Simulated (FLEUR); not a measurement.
The system is NbRu.

```
Ru Nb
1.0
     3.18400    0.00000    0.00000
     0.00000    3.18400    0.00000
     0.00000    0.00000    3.18400
Ru Nb
1 1
Cartesian
  1.5920 1.5920 1.5920
  0.0000 0.0000 0.0000
```

```yaml
Program: FLEUR MaX-R8.1 (later development tree)
Task: single point
Functional: PBEsol
Potentials_or_basis: all-electron
Basis: FLAPW
Kmax: 4.19 1/bohr
k_mesh: 8 × 8 × 8
Occupations: fermi-dirac, width 0.05 eV
Spin: no spin polarisation
Gmax: 13 1/bohr
Muffin-tin_radii: Ru 2.34, Nb 2.34 bohr
lmax: Ru 10, Nb 10
lnonsphr: Ru 10, Nb 10
Local_orbitals_a_species: Ru 5, Nb 5
Max_iterations: 60
Mixing_factor: 0.05
Mixer: Anderson
Mixer_history: 15
```

On this cell: largest force zero by symmetry; band gap on the k mesh none (metal or under the smearing width).

The same run follows on a disturbed copy (atoms moved at random, drawn with an rms of 0.05 Å):

```xyz
2
Lattice="3.1840 0.0000 0.0000 0.0000 3.1840 0.0000 0.0000 0.0000 3.1840" Properties=species:S:1:pos:R:3 pbc="T T T"
Ru    1.6034    1.6182    1.6221
Nb    0.0270   -0.0003    0.0030
```

Q: What does the disturbed cell give?

A: The energy (extrapolated to zero smearing) moves by +0.7 meV/atom; largest force 0.069 eV/Å; band gap on the k mesh none (metal or under the smearing width).

Forces on the atoms (eV/Å):
```
Ru   0.027 -0.045 -0.045
Nb  -0.027  0.045  0.045
```

Of two timed runs behind this (PBEsol single point; inputs of 2 atoms), the shorter needed 93 s of wall time and the longer 16 min, on one thread of Intel Xeon at 2.7 GHz. Launch command: `inpgen -f crystal.txt -profile fastHighL; fleur_MPI`. The hosts were shared with other jobs.
